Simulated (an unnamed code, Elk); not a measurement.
## Band structure of YTl

```
Y Tl
1.0
     3.77760    0.00000    0.00000
     0.00000    3.77760    0.00000
     0.00000    0.00000    3.77760
Y Tl
1 1
Direct
  0.50000 0.50000 0.50000
  0.00000 0.00000 0.00000
```

Atom numbers follow the list: Y1, Tl2.

The cell is the one relaxed in the Materials Project (mp-11575), not relaxed further here; entries there can be hypothetical.

No spin–orbit coupling, which matters for the heavy atoms here.

Level of theory: DFT, TB-mBJ exchange potential with LDA correlation, all-electron APW+lo, Dirac cores, scalar-relativistic bands (Elk 11.2.3 with local patches).

The runs use a Γ-centred 9×9×9 k mesh, Fermi–Dirac smearing of 0.0816 eV, R·Kmax = 8 on the mean sphere radius, lmax = 10, no spin polarisation; the energy settled, though the test on the potential was never met; the unnamed code's LAPW agrees with Elk's plain run of this crystal in finding no gap (where the two part, Elk's levels and gaps are left out).

Points in fractions of the reciprocal vectors of this cell: Γ (0, 0, 0), X (0, 0.5, 0), M (0.5, 0.5, 0), R (0.5, 0.5, 0.5). The path joins them by straight lines in the order Γ–X–M–Γ–R–X–R–M; legs that retrace an earlier one aren't tabulated. Energies are in eV from the Fermi level.

(1) Is there a gap?

(2) List the levels between -8 and 6 eV at the symmetry points.

## Answers

(1) none: bands cross the Fermi level, a metal.

(2) 
Γ: -0.15 (×2), 3.11 (×3), 3.16 (×3), 5.67
X: -6.92, -3.95, 0.03, 0.53 (×2), 3.08, 4.10
M: -6.37, -1.43 (×2), -0.02, 2.13 (×2), 3.80, 4.12, 5.68, 5.72
R: -4.39, -2.49 (×3), 4.23 (×2), 4.38 (×3)

Cost: 3 timed runs behind this (inputs of 2 atoms; 1 unconverged or failed), wall time on one thread (processor not recorded). Of these: unnamed code, 31 s. Time covers all that its run computed. The unnamed code was a development build.
